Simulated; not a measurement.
## Kick along a soft mode, then relaxed in MgPb₂WO₆

Level of theory: DFT PBEsol, scalar-relativistic, plane waves, PAW. Cutoff 420 eV, Γ-centred 6×6×6 k-points, Gaussian smearing of 0.05 eV. Spin–orbit coupling is left out, which can shift energies with elements as heavy as these. No spin polarisation. Energies are free energies at this smearing, counted from the undisturbed cell; pressure is positive in compression.

The starting cell (relaxed at this level; it needn't be the usual structure):

```
CELL_PARAMETERS angstrom
0.00000 3.97409 3.97409
3.97409 0.00000 3.97409
3.97409 3.97409 0.00000
ATOMIC_POSITIONS crystal
Mg 0.50000 0.50000 0.50000
Pb 0.75000 0.75000 0.75000
Pb 0.25000 0.25000 0.25000
W 0.00000 0.00000 0.00000
O 0.75850 0.24150 0.75850
O 0.24150 0.24150 0.75850
O 0.75850 0.75850 0.24150
O 0.75850 0.24150 0.24150
O 0.24150 0.75850 0.24150
O 0.24150 0.75850 0.75850
```

The atoms are moved along a zone-centre mode of 135i cm⁻¹ (Å):

| atom | ux | uy | uz |
| --- | --- | --- | --- |
| Mg1 | 0.000 | 0.000 | 0.000 |
| Pb2 | 0.000 | 0.000 | 0.000 |
| Pb3 | 0.000 | 0.000 | 0.000 |
| W4 | 0.000 | 0.000 | 0.000 |
| O5 | 0.000 | 0.000 | 0.106 |
| O6 | 0.106 | 0.106 | 0.000 |
| O7 | -0.106 | -0.106 | 0.000 |
| O8 | 0.000 | 0.000 | -0.106 |
| O9 | 0.000 | 0.000 | -0.106 |
| O10 | 0.000 | 0.000 | 0.106 |

Cell and atoms are then relaxed.

Problem. Does the relaxation return to the undisturbed structure?

Solution. No. It ends 11.8 meV/atom below it. The final space group reads C2/m (tolerance 0.01 Å) and the volume changes by 0.20 %.

Final structure:

```
Mg Pb W O
1.0
     0.02535    3.99600    3.95842
     3.99600    0.02535    3.95842
     4.00816    4.00816    0.01319
Mg Pb W O
1 2 1 6
Direct
  0.50000 0.50000 0.50000
  0.74953 0.74953 0.74162
  0.25047 0.25047 0.25838
  0.00000 0.00000 0.00000
  0.79035 0.27411 0.72953
  0.23909 0.23909 0.81847
  0.76091 0.76091 0.18153
  0.72589 0.20965 0.27047
  0.20965 0.72589 0.27047
  0.27411 0.79035 0.72953
```

The relaxation, step by step (energy from the first step; small jumps at an unchanged geometry come where the plane waves are selected anew for the new cell):

```tsv
step	ΔE (meV/atom)	largest force component (eV/Å)	pressure (GPa)
1	0.0	0.122	-0.28
2	-1.6	0.108	0.31
3	-5.3	0.235	2.89
4	-5.9	0.274	-0.02
5	-7.6	0.023	-0.02
6	-7.6	0.008	0.00
7	-7.6	0.001	0.00
8	-7.7	0.002	0.01
```

Cost: 1 run of about 3.1 core-minutes, on Arm Neoverse V2 (shared hosts).